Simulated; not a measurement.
Li interstitial in EuCuP, calculated

All numbers are calculated (PBE, collinear spin, no spin-orbit coupling; PAW set soft_2, 420 eV, k-mesh 3×3×3), not measured.

The relaxed host crystal (no gap at this level of theory):

```yaml
crystal:
  lattice:
    - [4.05089, 0.00000, 0.00000]
    - [-2.02545, 3.50818, 0.00000]
    - [0.00000, 0.00000, 8.22788]
  atoms:
    - { symbol: Cu, position: [0.66667, 0.33333, 0.25000] }
    - { symbol: Cu, position: [0.33333, 0.66667, 0.75000] }
    - { symbol: Eu, position: [0.00000, 0.00000, 0.00000] }
    - { symbol: Eu, position: [0.00000, 0.00000, 0.50000] }
    - { symbol: P, position: [0.66667, 0.33333, 0.75000] }
    - { symbol: P, position: [0.33333, 0.66667, 0.25000] }
```

Supercell of 24 atoms, rows of the matrix [[0,-2,0],[-2,0,0],[0,0,-1]] times the cell vectors; Li interstitial at (0.200, 0.600, 0.000) in fractions of the cell above. Atoms are relaxed at the host's cell, from a start shaken by 0.05 Å near the defect.

Q: How does the lattice relax around the defect?

A: Nearest atoms to the added Li: relaxed Cu 2.22 Å, P 2.29 Å, Eu 2.59 Å, Eu 2.59 Å, Eu 2.60 Å, P 3.00 Å.

```csv
charge,moment of the cell (μB),moment on Li (μB),gap of the cell on the mesh (eV)
0,56.93,0.05,0.00
```

Formation energy of the neutral defect: 1.70 eV, taking atoms from and to the elements' standard states (no corrections for gases), so it belongs to those chemical potentials alone.

Relaxed cell at charge 0:

```
EuCuP Li_i charge 0
1.0
     4.0509   -7.0164    0.0000
    -8.1018    0.0000    0.0000
     0.0000    0.0000   -8.2279
Cu Eu P Li
8 8 8 1
Direct
  0.3358 0.1701 0.7390
  0.8334 0.1654 0.7564
  0.3401 0.6722 0.7562
  0.8336 0.6722 0.7562
  0.1670 0.3387 0.2525
  0.6732 0.3387 0.2525
  0.1670 0.8325 0.2526
  0.6690 0.8365 0.2759
  0.4842 0.0213 0.9999
  0.0385 0.0212 0.9999
  0.4847 0.4680 0.9998
  0.0024 0.5033 0.9984
  0.0057 0.0051 0.4998
  0.5008 0.0050 0.4998
  0.0023 0.5032 0.5020
  0.5007 0.4999 0.4997
  0.3358 0.1701 0.2596
  0.8335 0.1655 0.2401
  0.3401 0.6722 0.2403
  0.8336 0.6722 0.2403
  0.1679 0.3378 0.7466
  0.6713 0.3378 0.7466
  0.1679 0.8344 0.7464
  0.6690 0.8365 0.7274
  0.6695 0.8378 0.0061
```

Caveats: 4f shell without a U, which puts 4f levels too near the Fermi level; open f or d shells may hold a state above the lowest; small supercell, so energies and levels can be off by tenths of an eV; one random start near the defect, so other minima are possible.

Wall time of the runs, where recorded: PBE cell relaxation (6 atoms), 34 s; PBE single point (24 atoms), 48 s; PBE relaxation (25 atoms), 31 min. They ran on 8 threads of Arm Neoverse V1. Launch command: `dft run input.yaml --threads 8 --pin off --max-ram 14336MiB --backend cpu --events-out ev --progress --plain --runs-dir out`. This isn't a like-for-like benchmark. The machines were shared with other jobs. The program was a development build.
